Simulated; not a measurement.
Gradients around a point defect in P2O5 with nitrogen replacing O

Defect: nitrogen replacing O, cell charge -1, 56 atoms; a supercell of P2O5 (space group Pnma) built from a COD entry, with the ions relaxed around the defect (PBE).

Space group Cm (No. 8); a = 14.3600, b = 9.8800, c = 11.6938 Å, β = 127.88°.

| site | Wyckoff | site symmetry | x | y | z |
| --- | --- | --- | --- | --- | --- |
| P1 | 2a | m | 0.4048 | 0.0000 | 0.2572 |
| P2 | 2a | m | 0.9051 | 0.0000 | 0.2618 |
| P3 | 4b | 1 | 0.8479 | 0.2504 | 0.7422 |
| P5 | 2a | m | 0.1080 | 0.5000 | 0.7631 |
| P6 | 2a | m | 0.1095 | 0.0000 | 0.7630 |
| P7 | 4b | 1 | 0.6410 | 0.2451 | 0.2365 |
| P9 | 2a | m | 0.5041 | 0.5000 | 0.0984 |
| P10 | 2a | m | 0.4871 | 0.0000 | 0.0758 |
| P11 | 4b | 1 | 0.2502 | 0.2490 | 0.9065 |
| P13 | 2a | m | 0.3452 | 0.0000 | 0.5994 |
| P14 | 2a | m | 0.8464 | 0.0000 | 0.5989 |
| P15 | 4b | 1 | 0.9050 | 0.2511 | 0.4023 |
| O17 | 2a | m | 0.2779 | 0.0000 | 0.1420 |
| O18 | 2a | m | 0.7796 | 0.0000 | 0.1421 |
| O19 | 4b | 1 | 0.9740 | 0.2472 | 0.8589 |
| O21 | 2a | m | 0.1129 | 0.5000 | 0.6425 |
| O22 | 2a | m | 0.1116 | 0.0000 | 0.6404 |
| O23 | 4b | 1 | 0.6373 | 0.2495 | 0.3581 |
| O25 | 2a | m | 0.4984 | 0.5000 | 0.2300 |
| O26 | 2a | m | 0.4956 | 0.0000 | 0.2248 |
| O27 | 4b | 1 | 0.2549 | 0.2551 | 0.7746 |
| O29 | 2a | m | 0.9821 | 0.5000 | 0.7301 |
| O30 | 2a | m | 0.9832 | 0.0000 | 0.7302 |
| O31 | 4b | 1 | 0.7686 | 0.2489 | 0.2719 |
| O33 | 4b | 1 | 0.9554 | 0.1260 | 0.3694 |
| O34 | 4b | 1 | 0.4543 | 0.1256 | 0.3676 |
| O35 | 4b | 1 | 0.7957 | 0.3751 | 0.6328 |
| O36 | 4b | 1 | 0.7968 | 0.8756 | 0.6329 |
| O37 | 4b | 1 | 0.1646 | 0.3737 | 0.8698 |
| O38 | 4b | 1 | 0.1632 | 0.8726 | 0.8687 |
| O39 | 4b | 1 | 0.0868 | 0.1243 | 0.1323 |
| O40 | 4b | 1 | 0.5851 | 0.1230 | 0.1294 |
| N | 2a | m | 0.3746 | 0.0000 | 0.9240 |
| O50 | 2a | m | 0.3937 | 0.5000 | 0.9498 |
| O51 | 4b | 1 | 0.3572 | 0.7458 | 0.0571 |
| O53 | 2a | m | 0.8056 | 0.5000 | 0.4504 |
| O54 | 2a | m | 0.8076 | 0.0000 | 0.4503 |
| O55 | 4b | 1 | 0.9453 | 0.2508 | 0.5518 |

One atom of each set is listed; the run and its k-mesh use a cell of 56 atoms with edges of 8.72, 11.69, 10.47 Å.

Level of theory: DFT, PBE, plane waves and PAW, scalar-relativistic, 420 eV cutoff, Γ-centred 3×3×3 k-points, Fermi–Dirac smearing 0.01 eV, cell charge -1.

V_zz is the principal component of the electric field gradient with the largest magnitude, η = (V_xx − V_yy)/V_zz and C_Q = eQV_zz/h.

Moments used: Q(14N) = 20.44 mb; Q(17O) = -25.58 mb. A dash for C_Q marks nuclei without such a moment.

The last gradient column comes from a run on the pure host: its own cell of 28 atoms at the same lattice, PBE, 3×5×4 k-points, ions relaxed with PBE. Small differences can come from the two k-meshes.

**Question.** List the sites by distance from the defect with their parameters.

**Answer.** The run is not spin-polarised.

```csv
site,atoms alike,distance (Å),V_zz (10²¹ V/m²),η,C_Q (MHz),V_zz (η) in the pure host
N,1,0.00,3.07,0.19,1.52,O 8.53 (0.16)
P10,1,1.50,-6.87,0.00,–,-6.82 (0.18)
O40,2,2.73,15.01,0.28,-9.28,15.05 (0.30)
O26,1,2.81,14.23,0.33,-8.80,15.02 (0.27)
O27,2,2.94,15.08,0.33,-9.33,15.02 (0.27)
O38,2,2.97,15.13,0.33,-9.36,15.05 (0.30)
P1,1,3.65,-6.22,0.29,–,-5.97 (0.05)
P7,2,4.08,-6.22,0.33,–,-5.97 (0.05)
O21,1,5.85,7.53,0.17,-4.66,7.51 (0.15)
P2,1,6.06,-5.95,0.05,–,-5.97 (0.05)
```

The nearest sites are listed, then the nearest (where missing) and the farthest of each element, and those where the tensor moves most: 10 of 38 sites, with |V_zz| up to 15.17 on the others.

Against the pure host, among the host's own atoms, the gradient tensor moves most on P1 at 3.65 Å, by 2.60 along its most changed direction (V_zz from -5.97 to -6.22); on P2, the farthest listed (6.06 Å), it moves by 0.05.

The impurity has 1 P at 1.50 Å.

The defect repeats with the cell of 56 atoms, so it feels its images. O21 and P2 lie about as near to a second image as to the first, so V_zz and η there (zeros too) aren't those beside a lone defect. The relaxation keeps the site symmetry m of the start, so the impurity can move only within its mirror plane; a start off the site could end lower. A uniform background compensates the cell's charge.

Of two timed runs behind this (inputs of 28 to 56 atoms), the shorter took 3.3 min of wall time and the longer 3.6 min, on 4 threads of Arm Neoverse N1 or Intel Xeon 6975P-C (Granite Rapids). Launch command: `dft run input.yaml --threads 4 --pin off --max-ram 8192MiB --backend cpu --events-out ev --progress --plain --runs-dir out`. The machines were shared, and the program was a development build.
